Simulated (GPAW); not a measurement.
TiH2:

```xyz
3
Lattice="-1.5965 1.5965 2.1335 1.5965 -1.5965 2.1335 1.5965 1.5965 -2.1335" Properties=species:S:1:pos:R:3 pbc="T T T"
Ti    0.0000    0.0000    0.0000
H     1.5965    0.0000    1.0668
H     0.0000    1.5965    1.0668
```

* Program: GPAW 26.7.0
* Task: single point
* Functional: PBE
* Potentials or basis: GPAW PAW data sets (gpaw-data 1.2.1)
* Cutoff: 600 eV
* Basis: pw
* k mesh: 12 × 12 × 12
* Occupations: fermi-dirac, width 0.05 eV
* Spin: no spin polarisation

On this cell: pressure -1.3 GPa; largest force under 0.003 eV/Å; band gap on the k mesh none (metal or under the smearing width).

The same run follows on a disturbed copy (atoms moved at random, drawn with an rms of 0.05 Å):

```
CELL_PARAMETERS angstrom
-1.59650 1.59650 2.13350
1.59650 -1.59650 2.13350
1.59650 1.59650 -2.13350
ATOMIC_POSITIONS crystal
Ti 0.00394 0.00030 0.98696
H 0.26532 0.75788 0.50513
H 0.75114 0.25632 0.50780
```

Task: What does the disturbed cell give?

Result: The energy (extrapolated to zero smearing) moves by +4.3 meV/atom; pressure -1.2 GPa; largest force 0.384 eV/Å; band gap on the k mesh none (metal or under the smearing width).

Forces on the atoms (eV/Å):
```
Ti   0.265  0.238 -0.144
H   -0.075 -0.161 -0.052
H   -0.190 -0.077  0.196
```

Stress tensor (GPa, compression positive):
```
-2.10 -0.02  0.48
-0.02 -0.06  0.35
 0.48  0.35 -1.33
```

Of two timed runs behind this (PBE single point; inputs of 3 atoms), the shorter took 40 s of wall time and the longer 3.2 min, on one thread of Arm Neoverse V2 or Intel Xeon 6975P-C (Granite Rapids). The hosts were shared with other jobs, which can slow a run.
